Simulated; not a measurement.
Run on Gd₂CCl (R-3m) — parallel moments

All numbers below come from DFT, PBE, all-electron LAPW, scalar-relativistic.

Command: `dft run input.yaml --threads 2 --pin off --max-ram 6144MiB --backend cpu --events-out ev --progress --plain --runs-dir out`

```yaml
crystal:
  lattice:
    - [1.8485340378, 1.0672516243, 6.8577207822]
    - [-1.8485340378, 1.0672516243, 6.8577207822]
    - [0.0, -2.1345032486, 6.8577207822]
  atoms:
    - { symbol: Gd, position: [0.77051407, 0.77051407, 0.77051407], spin: 7.0 }
    - { symbol: Gd, position: [0.22948593, 0.22948593, 0.22948593], spin: 7.0 }
    - { symbol: C, position: [0.5, 0.5, 0.5] }
    - { symbol: Cl, position: [0.0, 0.0, 0.0] }
magnetization:
  spin_polarized: true
kpoints:
  mp_grid: { grid: [9, 9, 9] }
scf:
  occupations: { method: fermi_dirac, width: 0.1 }
hamiltonian:
  xc: pbe
  pseudopotentials: { kind: all_electron, lapw: { basis_error: 0.001 } }
output:
  forces: true
  stress: true
  eigenvalues: true
  populations: true
```

Output:

```
Gd: projections on atomic orbitals take those of the free atom 1s2 2s2 2p6 3s2 3p6 3d10 4s2 4p6 4d10 4f7 5s2 5p6 5d1 6s2, of charge +0.00 (hamiltonian.pseudopotentials.projection_atoms)
C: projections on atomic orbitals take those of the free atom 1s2 2s2 2p2, of charge +0.00 (hamiltonian.pseudopotentials.projection_atoms)
Cl: projections on atomic orbitals take those of the free atom 1s2 2s2 2p6 3s2 3p5, of charge +0.00 (hamiltonian.pseudopotentials.projection_atoms)
LAPW: plane waves up to 8.265 Å⁻¹, error target 1.0e-3 eV per atom; small_component_spin mean_spin; C in spheres of 1.037 Å, 6 of its electrons in bands, Dirac shells []; Cl in spheres of 1.458 Å, 15 of its electrons in bands, Dirac shells []; Gd in spheres of 1.458 Å, 36 of its electrons in bands, Dirac shells [] (how accurate: hamiltonian.pseudopotentials.lapw.basis_error, Limitations)
Engine: dft
Pseudopotentials: kind: all_electron
Pseudopotential: Gd, LAPW, valence charge 36, lapw/all_electron/scalar/gaussian/Gd, Koelling and Harmon's equation, gaussian nucleus
Pseudopotential: C, LAPW, valence charge 6, lapw/all_electron/scalar/gaussian/C, Koelling and Harmon's equation, gaussian nucleus
Pseudopotential: Cl, LAPW, valence charge 15, lapw/all_electron/scalar/gaussian/Cl, Koelling and Harmon's equation, gaussian nucleus
Functional definition: PBE
  parameter kappa = 0.804
  parameter beta = 0.06672455060314922
  exchange = pbe_x(kappa = kappa, mu = beta*pi^2/3)
  correlation = pbe_c(beta = beta)
Crystal: 4 atoms, lattice volume = 81.176 Å³
Basis set: ecut = 260.25221580977063 eV, 781 PW (Γ), FFT grids on a1−a3, a2−a3, a3, exchange–correlation at level 2
Bands: 65, of which v1, the nominal top of the filled ones, is band 47 counted from 1 (46 counted from 0)
Symmetry: 12 space group operations
Space group: R-3m (ITA 166), of the structure as read, at distance tolerance 4.3e-5 Å
Magnetic group: BNS 166.97 (UNI 1327), of the structure as read, at distance tolerance 4.3e-5 Å
k-points: 85 of 729
Non-local potential: Gd, projectors of the file, none
Non-local potential: C, projectors of the file, none
Non-local potential: Cl, projectors of the file, none
Initial density: superposition of atomic densities (chi_scale 0.1, normalization cell, long waves kept (reshape's long-wave potential 0.55 eV rms))
Starting moments: Σ|m| = 14 μB on 2 of 4 sites
Initial wavefunctions: plane waves of lowest kinetic energy (no species holds an atomic orbital)
Functional: x = pbe(κ = 0.804, μ = 0.2195149727645171), c = pbe(β = 0.06672455060314922)
iter 1 solved again at ethr=1.96e-2 eV; its pass at ethr=1.00e-1 eV (dr2=1.82e1 eV) is discarded
SCF iter   1: F=—  HF=-626990.514878 eV  |F-HF|=—  |Δ(HF+E_count)|=         —  Δρ=4.28e-2 (↑3.97e-2 ↓4.28e-2)  dr2=1.82e1  dr2_m=4.13e-3  M=14.152 μB ∫|m|=14.268 μB  β_m=0.30  ethr=1.96e-2  ⟨swp⟩=2.0  Hψ=65297  notcnv=0
Mixer restart at iter 1: flushing history
[...]
the basis was enlarged: its passes take 3.2 MiB over the memory plan, 2 of 2 planned eigensolver slots
[...]
SCF iter  14: F=—  HF=-626985.852430 eV  |F-HF|=—  |Δ(HF+E_count)|=   4.20e-7  Δρ=1.17e-5 (↑1.02e-5 ↓1.17e-5)  dr2=5.74e-7  dr2_m=1.04e-9  M=14.250 μB ∫|m|=14.477 μB  β_m=0.89  ethr=2.31e-9  ⟨swp⟩=2.0  Hψ=33267  notcnv=0
SCF iter  15: F=—  HF=-626985.852430 eV  |F-HF|=—  |Δ(HF+E_count)|=   2.07e-7  Δρ=2.40e-6 (↑2.09e-6 ↓2.40e-6)  dr2=2.80e-8  dr2_m=4.07e-11  M=14.250 μB ∫|m|=14.477 μB  β_m=0.84  ethr=6.18e-10  ⟨swp⟩=2.5  Hψ=33363  notcnv=0
[...]
Entropy (-TS):   -0.068533 eV (-17.133 meV/atom)
Fermi energy:    15.093395 eV
--- Per-component energies (eV) ---
  E_band       = -8825.496398
  E_kinetic    = 680406.158900
  E_xc         = -14526.932543
  E_electrostatic = -1292865.010255  (all electrons and nuclei)
  E_smearing   = -0.068533  (= −TS)
  E_closure    = 0.000000  (closes the sum)
  E_atoms      = -626942.216998  (free atoms, spherical and without spin; not in F)
  Σ components = -626985.852430   (vs F -626985.852430, Δ=0.00e0)
  Basis errors (estimates in eV, not in F): energy 3.0e-4 per atom: plane waves 2.6e-4 (1.4e-4 summed), levels above the bands 1.0e-31, relativity 1.7e-7, radial functions 4.1e-5, core shells 1.6e-10; eigenvalues (radial functions only) 4.1e-6; not estimated: angular momenta, meshes, grids; target (lapw.basis_error) 1.0e-3; muffin-tin radii C 1.037 Å, Cl 1.458 Å, Gd 1.458 Å
--- Forces (eV/Å), atoms counted from 1 ---
  atom   1  Gd     0.00000000     0.00000000    -0.21339384
  atom   2  Gd     0.00000000    -0.00000000     0.21339384
  atom   3  C      0.00000000     0.00000000     0.00000000
  atom   4  Cl     0.00000000     0.00000000    -0.00000000
  max |Σ_I F_I| component: 6.31e-30 eV/Å
--- Stress (GPa, compression-positive) ---
        0.527818       0.000000       0.000000
        0.000000       0.527818      -0.000000
        0.000000      -0.000000       1.060848
  P = ⅓ Tr σ = 0.7055 GPa (7.055 kbar)
--- Band table (eV; the first three rows and the last of 170) ---
  k-point 0 ↑: bands = ["-349.5710", "-349.5710", "-256.6329", "-256.6329", "-256.6010", "-256.6010", "-256.6010", "-256.6010", "-249.6459", "-233.9143", "-172.8397", "-172.8185", "-172.8185", "-128.1557", "-128.1557", "-128.1455", "-128.1455", "-128.1455", "-128.1455", "-128.1226", "-128.1226", "-128.1226", "-128.1226", "-29.8760", "-29.7974", "-7.8667", "-7.1374", "-7.1374", "-7.1280", "-7.0315" …
  k-point 1 ↑: bands = ["-349.5710", "-349.5710", "-256.6329", "-256.6329", "-256.6010", "-256.6010", "-256.6010", "-256.6010", "-249.6459", "-233.9143", "-172.8397", "-172.8185", "-172.8185", "-128.1557", "-128.1557", "-128.1455", "-128.1455", "-128.1455", "-128.1455", "-128.1226", "-128.1226", "-128.1226", "-128.1226", "-29.8701", "-29.7957", "-7.8373", "-7.2422", "-7.1600", "-7.1067", "-7.0814" …
  k-point 2 ↑: bands = ["-349.5710", "-349.5710", "-256.6329", "-256.6329", "-256.6010", "-256.6010", "-256.6010", "-256.6010", "-249.6459", "-233.9143", "-172.8397", "-172.8185", "-172.8185", "-128.1557", "-128.1557", "-128.1455", "-128.1455", "-128.1455", "-128.1455", "-128.1226", "-128.1226", "-128.1226", "-128.1226", "-29.8544", "-29.7919", "-7.7670", "-7.4137", "-7.2430", "-7.2122", "-7.0940" …
  k-point 84 ↓: bands = ["-343.5841", "-343.5841", "-250.6823", "-250.6823", "-250.6578", "-250.6578", "-250.6578", "-250.6578", "-249.7143", "-233.9153", "-172.8431", "-172.8192", "-172.8192", "-122.2628", "-122.2628", "-122.2561", "-122.2561", "-122.2561", "-122.2561", "-122.2363", "-122.2362", "-122.2362", "-122.2362", "-26.7926", "-26.7006", "-5.6348", "-5.2398", "-4.8729", "-4.8717", "-4.7832 …
--- Löwdin populations: 4 sites ---
  site symbol       q [e]    m [muB]
     0     Gd     63.5347     7.1976
     1     Gd     63.5347     7.1976
     2      C      6.6685    -0.1439
     3     Cl     17.1831    -0.0035
  spilling = 0.000524 (of n_electrons = 151.000000)
```

populations.tsv:

```
# site	symbol	l	j	q_up	q_dn
# orbitals = lowdin
# n_electrons = 151.000000
# spilling = 0.000524
# projection_atom_Gd: 1s2 2s2 2p6 3s2 3p6 3d10 4s2 4p6 4d10 4f7 5s2 5p6 5d1 6s2
# projection_atom_C: 1s2 2s2 2p2
# projection_atom_Cl: 1s2 2s2 2p6 3s2 3p5
0	Gd	0_1S	-	1.000000	1.000000
0	Gd	0_2S	-	0.999990	0.999990
0	Gd	0_3S	-	0.999866	0.999860
0	Gd	0_4S	-	0.998574	0.998536
0	Gd	0_5S	-	0.976421	0.978791
0	Gd	0_6S	-	0.220980	0.203301
0	Gd	1_2P	-	3.000000	3.000000
0	Gd	1_3P	-	2.999998	2.999998
0	Gd	1_4P	-	2.999884	2.999874
0	Gd	1_5P	-	2.982057	2.972458
0	Gd	2_3D	-	4.999998	4.999998
0	Gd	2_4D	-	4.999947	4.999952
0	Gd	2_5D	-	1.202500	0.894659
0	Gd	3_4F	-	6.985899	0.121132
1	Gd	0_1S	-	1.000000	1.000000
1	Gd	0_2S	-	0.999990	0.999990
1	Gd	0_3S	-	0.999866	0.999860
1	Gd	0_4S	-	0.998574	0.998536
1	Gd	0_5S	-	0.976421	0.978791
1	Gd	0_6S	-	0.220980	0.203301
1	Gd	1_2P	-	3.000000	3.000000
1	Gd	1_3P	-	2.999998	2.999998
1	Gd	1_4P	-	2.999884	2.999874
1	Gd	1_5P	-	2.982057	2.972458
1	Gd	2_3D	-	4.999998	4.999998
1	Gd	2_4D	-	4.999947	4.999952
1	Gd	2_5D	-	1.202500	0.894659
1	Gd	3_4F	-	6.985899	0.121132
2	C	0_1S	-	0.997144	0.997084
2	C	0_2S	-	0.638240	0.658432
2	C	1_2P	-	1.626948	1.750685
3	Cl	0_1S	-	0.999964	0.999963
3	Cl	0_2S	-	0.997550	0.997480
3	Cl	0_3S	-	0.904465	0.903141
3	Cl	1_2P	-	2.999762	2.999752
3	Cl	1_3P	-	2.688044	2.692962
```

Site moments (μB): Gd1 7.04, Gd2 7.04, C3 -0.11, Cl4 0.01. Cell moment 14.25 μB.

The magnetic group in the log treats spin as a scalar label, without spin–orbit coupling.

Without U a semilocal functional puts the f levels too near the Fermi level, which can change moments and the order of magnetic states; site and cell moments are spin moments. Spin–orbit coupling is left out although heavy atoms are present. With open f shells a run can end in a state that isn't the lowest. The magnetic state is the one that this cell and start allow. It needn't be the compound's measured order, which may need a larger cell or be absent.

It took 2.4 min on 2 threads of Arm Neoverse V2, with other jobs on the host, peak memory 1.5 GiB.
